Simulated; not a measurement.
The following input was run with an electronic-structure code.

```yaml
crystal:
  lattice:
    - [3.4808772428, 0.0, 0.0]
    - [0.0, 1.6742062556, 1.9112627512]
    - [0.0, -1.6742062556, 1.9112627512]
  atoms:
    - { symbol: Fe, position: [0.0, 0.0214658462, 0.0214658462], spin: 0.85 }
    - { symbol: Si, position: [0.5, 0.5800341538, 0.5800341538] }
basis:
  ecutwfc: 420
kpoints:
  mp_grid: { grid: [12, 16, 16] }
hamiltonian:
  xc: pbe
scf:
  occupations: { method: gaussian, width: 0.1 }
output:
  forces: true
  stress: true
  eigenvalues: true
  populations: true
magnetization:
  spin_polarized: true
```

Command:
```bash
dft run input.yaml --threads 1 --pin off --max-ram 1331MiB --backend cpu --events-out ev --progress --plain --runs-dir out
```

Computed with an electronic-structure code, DFT PBE, scalar-relativistic, plane waves, PAW.

Abridged output (final results; tables in files aren't shown):

```
SCF 1 converged in 11 iterations: F = -5116.692857 eV  dr2 = 5.18e-10
SCF converged after 11 iterations
Magnetization: 0.7341 μB (10.3671 up, 9.6329 down)
Absolute magnetization: 0.8413 μB (∫|ρ↑−ρ↓|, with the PAW one-centre terms)
Spin contamination: 0.0105 ħ² per cell (⟨S²⟩ above its minimum at these occupations)
Per-site moments (μB) at R_I (Å): [(0.76518850, 0.99995232), (-0.03042184, 0.99995232)]
Free energy (F): -5116.692857 eV
Harris-Foulkes:  -5116.692857 eV  (|F-HF|=4.28e-10)
Internal energy: -5116.682150 eV  (E = F + TS)
E sigma→0 (E₀):  -5116.687504 eV
Entropy (-TS):   -0.010707 eV (-5.354 meV/atom)
Fermi energy:    16.852588 eV
--- Per-component energies (eV) ---
  E_band       = -199.245204
  E_kinetic    = 401.572623
  E_local      = -2673.721916  (includes V_loc(G=0)·N_el)
  E_nonlocal   = 240.356027
  E_hartree    = 1168.146404
  E_xc         = -176.526793
  E_vxc        = -203.300609  (∫ρ·V_xc dr)
  E_paw        = -1878.274255  (= ΣΔE_a)
  E_vpaw       = -300.443545  (= ΣTr[D̂ρ^β])
  E_aug_tail   = 0.000787  (compensation charges beyond the density's cutoff)
  E_ewald      = -2198.235027
  E_smearing   = -0.010707  (= −TS)
--- Forces (eV/Å), atoms counted from 1 ---
  atom   1  Fe     0.00000000     0.00000000     0.12673654
  atom   2  Si     0.00000000     0.00000000    -0.12672784
--- Stress (GPa, compression-positive) ---
      -12.303945       0.000000       0.000000
        0.000000       5.108002       0.000000
        0.000000       0.000000       5.677227
  P = ⅓ Tr σ = -0.5062 GPa (-5.062 kbar)
--- Band table (eV; the first three rows and the last of 1022) ---
  k-point 0 ↑: bands = ["-70.3562", "-36.4994", "-36.3262", "-36.2952", "3.0668", "12.7918", "13.7225", "14.4600", "15.9287", "16.2936", "16.3271", "21.4530", "23.7630", "24.7818", "25.4377"]
  k-point 1 ↑: bands = ["-70.3553", "-36.5030", "-36.3305", "-36.2943", "3.1589", "12.8477", "13.7367", "14.3188", "16.0266", "16.2826", "16.4000", "21.4497", "22.8046", "24.4276", "26.5815"]
  k-point 2 ↑: bands = ["-70.3527", "-36.5146", "-36.3412", "-36.2916", "3.4338", "13.0009", "13.7573", "14.0160", "16.1194", "16.1628", "16.8010", "20.9318", "21.6213", "24.5713", "27.6712"]
  k-point 510 ↓: bands = ["-69.4397", "-35.6759", "-35.6676", "-35.5837", "11.1939", "12.3525", "12.5426", "14.9636", "16.8801", "18.1196", "18.4304", "19.0106", "19.7086", "20.4801", "21.2386"]
--- Löwdin populations: 2 sites ---
  site symbol q [e]    m [muB]
     0     Fe     15.7422     0.7859
     1     Si      4.0066    -0.0422
  spilling = 0.012563 (of n_electrons = 20.000000)
```

The run converged.

Only parallel moments were tried here.

Time and hardware: the PBE single point behind this (2 atoms in its input) needed 30 s of wall time on one thread (processor not recorded). The program was a development build.
